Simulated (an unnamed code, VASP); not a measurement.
One calculation of CuO, two programs

```
Cu O
1.0
     2.32891   -1.70190    0.00000
     2.32891    1.70190    0.00000
    -0.85477    0.00000    5.02548
Cu O
2 2
Direct
  0.00320 0.49680 0.00000
  0.49680 0.00320 0.50000
  0.57140 0.40560 0.25370
  0.40560 0.57140 0.75370
```

Alike in both runs: task single point; functional RPBE; k mesh 10 × 10 × 5; occupations fermi-dirac, width 0.05 eV; no spin polarisation.

```csv
,VASP,unnamed code
version,VASP 6.6.1,unnamed code
potentials or method,"VASP PAW PBE potentials, release 64 (Cu, O)",unnamed-code PAW
plane-wave cutoff (eV),520,420
valence electrons in the cell,34,50
```

|  | VASP | unnamed code | unnamed code less VASP |
| --- | --- | --- | --- |
| gap on the k mesh at the Fermi level (eV) | none | none | - |
| pressure (GPa) | 16.1 | 15.4 | -0.72 |
| largest component of the traceless stress (GPa) | 2.90 | 2.79 | -0.109 |
| rms of the force components (eV/Å) | 0.480 | 0.468 | -0.0124 |

Atom by atom the forces differ by 0.024 eV/Å (rms over components). A gap of «none» marks a metal or a gap that the smearing closes. The two sets of potentials don't hold the same shells in valence.

Caveats: the run has no spin polarisation; semilocal functionals often make such compounds metallic where correlation or magnetic order opens a gap, which also shifts bond lengths; so large a pressure means that the cell lies far from this level's equilibrium, or that cutoff or potentials fall short (VASP); the potentials were made for another functional, which shifts forces and pressure (VASP); the pressure holds a Pulay correction of +0.7 GPa for the finite cutoff (unnamed code); the PAW data sets come from PBE, with cores solved anew for the run's functional, which leaves a small shift of forces and pressure (unnamed code).

Time and hardware:

- unnamed code: 8.2 s of wall time on 2 threads of an Arm Neoverse V1, started by `dft run input.yaml --threads 2 --pin off --max-ram 5632MiB --backend cpu --events-out ev --progress --plain --runs-dir out`.

Each run was timed once on a host shared with other jobs, which can slow it. A run may also have computed things that aren't shown. The unnamed code was a development build. These times show the scale of the cost.
